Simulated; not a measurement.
Input and command of a calculation (plane waves; scalar-relativistic PAW potentials unless the input names others):

```yaml
crystal:
  lattice:
    - [0.0, -2.6799390597, -2.6799390597]
    - [0.0, 2.6799390597, -2.6799390597]
    - [5.3598781194, 0.0, 0.0]
  atoms:
    - { symbol: Co, position: [-0.0086215994, -0.0083646752, -0.0043953703] }
    - { symbol: Co, position: [0.5057858921, 0.502060017, 0.4982910855] }
    - { symbol: Si, position: [0.0082197778, 0.4992953598, 0.7501320379] }
    - { symbol: Si, position: [0.4976946186, -0.0026091836, 0.2562714832] }
    - { symbol: Si, position: [3.06058e-05, 0.507327522, 0.2491593688] }
    - { symbol: Si, position: [0.4968907051, 0.00229096, 0.7505413949] }
basis:
  ecutwfc: 420
kpoints:
  mp_grid: { grid: [1, 1, 1] }
hamiltonian:
  xc: pbe
scf:
  occupations: { method: gaussian, width: 0.15 }
  max_iter: 75
output:
  forces: true
  eigenvalues: true
  stress: true
```

```bash
dft run input.yaml --threads 2 --pin off --max-ram 5120MiB --backend cpu --events-out ev --progress --plain --runs-dir out
```

Abridged log:
```
Basis set: ecut = 420 eV, 1489 PW (Γ), exchange–correlation on 54×54×72 points (8 copies of the dense FFT grid, shifted against one another)
Bands: 31, of which v1, the nominal top of the filled ones, is band 25 counted from 1 (24 counted from 0)
Symmetry: 1 space group operations
k-points: 1
SCF iter   1: F=—  HF=-12789.751962 eV  |F-HF|=—  |Δ(HF+E_count)|=         —  Δρ=5.02e-2  dr2=1.09e0  ethr=1.77e-3  ⟨swp⟩=8.0  Hψ=159  notcnv=0
SCF iter   2: F=—  HF=-12789.394117 eV  |F-HF|=—  |Δ(HF+E_count)|=   3.58e-1  Δρ=2.54e-2  dr2=3.90e-1  ethr=1.77e-3  ⟨swp⟩=2.0  Hψ=49  notcnv=0
SCF iter   3: F=—  HF=-12789.253850 eV  |F-HF|=—  |Δ(HF+E_count)|=   1.40e-1  Δρ=1.16e-2  dr2=7.23e-2  ethr=7.80e-4  ⟨swp⟩=2.0  Hψ=45  notcnv=0
SCF iter   4: F=—  HF=-12789.238293 eV  |F-HF|=—  |Δ(HF+E_count)|=   1.56e-2  Δρ=2.53e-3  dr2=4.64e-3  ethr=1.45e-4  ⟨swp⟩=3.0  Hψ=69  notcnv=0  defer=1
SCF iter   5: F=—  HF=-12789.237815 eV  |F-HF|=—  |Δ(HF+E_count)|=   4.78e-4  Δρ=1.27e-3  dr2=1.14e-3  ethr=9.28e-6  ⟨swp⟩=2.0  Hψ=47  notcnv=0
automatic band count: iteration 5 solves 30 bands in place of 31: the levels show a gap, and the empty bands left out lie too high to hold charge; the band table lists the bands solved (type scf.n_extra_bands for more)
SCF iter   6: F=—  HF=-12789.237980 eV  |F-HF|=—  |Δ(HF+E_count)|=   1.65e-4  Δρ=1.32e-3  dr2=1.13e-3  ethr=2.27e-6  ⟨swp⟩=2.0  Hψ=38  notcnv=0
SCF iter   7: F=—  HF=-12789.238021 eV  |F-HF|=—  |Δ(HF+E_count)|=   4.04e-5  Δρ=1.60e-4  dr2=2.00e-5  ethr=2.26e-6  ⟨swp⟩=2.0  Hψ=31  notcnv=0
SCF iter   8: F=—  HF=-12789.237782 eV  |F-HF|=—  |Δ(HF+E_count)|=   2.39e-4  Δρ=1.14e-4  dr2=7.32e-6  ethr=4.01e-8  ⟨swp⟩=2.0  Hψ=48  notcnv=0
SCF iter   9: F=—  HF=-12789.237782 eV  |F-HF|=—  |Δ(HF+E_count)|=   6.09e-7  Δρ=1.72e-5  dr2=5.14e-8  ethr=2.00e-10  ⟨swp⟩=4.0  Hψ=133  notcnv=0
SCF iter  10: F=-12789.237782 eV  HF=-12789.237782 eV  |F-HF|=1.27e-9  |Δ(HF+E_count)|=   6.31e-9  Δρ=8.56e-6  dr2=3.27e-8  ethr=1.03e-10  ⟨swp⟩=4.0  Hψ=99  notcnv=0
SCF 1 converged in 10 iterations: F = -12789.237782 eV  dr2 = 3.27e-8
SCF converged after 10 iterations
Free energy (F): -12789.237782 eV
Harris-Foulkes:  -12789.237782 eV  (|F-HF|=1.27e-9)
Internal energy: -12789.237525 eV  (E = F + TS)
E sigma→0 (E₀):  -12789.237654 eV
Entropy (-TS):   -0.000257 eV (-0.043 meV/atom)
Fermi energy:    15.358646 eV
--- Forces (eV/Å), atoms counted from 1 ---
  atom   1  Co     0.43606440     0.17575840    -0.20975248
  atom   2  Co     0.10827112    -0.11398356     0.04346943
  atom   3  Si    -0.20876464     0.11220968     0.08633458
  atom   4  Si    -0.43371216     0.36609880    -0.12233101
  atom   5  Si     0.02397444    -0.46964957     0.13948235
  atom   6  Si     0.07416709    -0.07043431     0.06280124
--- Stress (GPa, compression-positive) ---
       23.592738       0.062615       0.135750
        0.062614      69.281865      -1.368032
        0.135750      -1.368032      68.941472
  P = ⅓ Tr σ = 53.9387 GPa (539.387 kbar)
```

**Question.** What is wrong with this input?

**Answer.** The fault is one k-point for a small cell (kpoints.mp_grid.grid: [10, 10, 6] → [1, 1, 1], the first being the value of the sound run). Setting it back cures it. The run converged all the same, with an energy at zero smearing 1.5 eV/atom above the reference's, pressure 53.94 GPa, largest force 0.581 eV/Å, gap on the mesh 0.76 eV, so convergence alone doesn't show that an input is right. A reference run from the same start on usual settings converged with pressure 0.24 GPa, largest force 0.693 eV/Å, no gap on the mesh.

It took 0.62 s on 2 threads of Intel(R) Xeon(R) Platinum 8259CL CPU @ 2.50GHz (Skylake/Cascade Lake), on a shared host, peak memory 0.34 GiB.